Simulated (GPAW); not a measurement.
The system is TiSi.

```
Ti Si
1.0
     3.79895    0.00000    0.00000
     0.00000    1.80670    2.13948
     0.00000   -1.80670    2.13948
Ti Si
1 1
Direct
  0.00000 0.04484 0.04484
  0.50000 0.55666 0.55666
```

The cell comes from a database or a generator and needn't be the stable form of this composition.

| Property | Result |
| --- | --- |
| Program | GPAW 26.7.0 |
| Task | relaxation of cell and atoms |
| Functional | PBEsol |
| Dispersion | D4 |
| Potentials or basis | PAW data sets generated in the run's folder for this functional |
| Cutoff | 600 eV |
| Basis | pw |
| k mesh | 6 × 8 × 8 |
| Occupations | fermi-dirac, width 0.05 eV |
| Spin | no spin polarisation |

At the start: pressure -6.2 GPa; volume 14.68 Å³/atom.

Task: Where does the relaxation end?

Result: Over 10 steps the energy falls by 21.1 meV/atom and the volume is 13.91 Å³/atom (-5.3 %); space group Cmmm (No. 65, to 0.05 Å).

Step by step:
| step | energy change (eV) | largest force (eV/Å) | pressure (GPa) | volume (Å³) |
| --- | --- | --- | --- | --- |
| 1 | 0.0000 | 0.0331 | -6.23 | 29.37 |
| 2 | -0.0119 | 0.0349 | -4.68 | 29.01 |
| 3 | -0.0276 | 0.0432 | 0.65 | 27.89 |
| 4 | -0.0293 | 0.0445 | 0.70 | 27.86 |
| 5 | -0.0412 | 0.0388 | 0.49 | 27.71 |
| 6 | -0.0417 | 0.0364 | 0.01 | 27.79 |
| 7 | -0.0418 | 0.0339 | -0.06 | 27.80 |
| 8 | -0.0421 | 0.0185 | -0.26 | 27.84 |
| 9 | -0.0422 | 0.0059 | -0.22 | 27.83 |
| 10 | -0.0421 | 0.0007 | -0.08 | 27.81 |

Final structure:
```
Ti Si
1.0
     3.79781    0.00000    0.00000
     0.00000    1.81317    2.01941
     0.00000   -1.81317    2.01941
Ti Si
1 1
Cartesian
  0.0000 0.0000 0.2052
  1.8989 0.0000 2.2242
```

Caveat: the real-space grid changes only in steps as the cell moves; pairwise dispersion overbinds metals, which lowers pressure and volume.

Cost: the PBEsol+D4 cell relaxation behind this (2 atoms in its input) took 3.8 min on one thread of Arm Neoverse V1. The host was shared, so the time is rough.
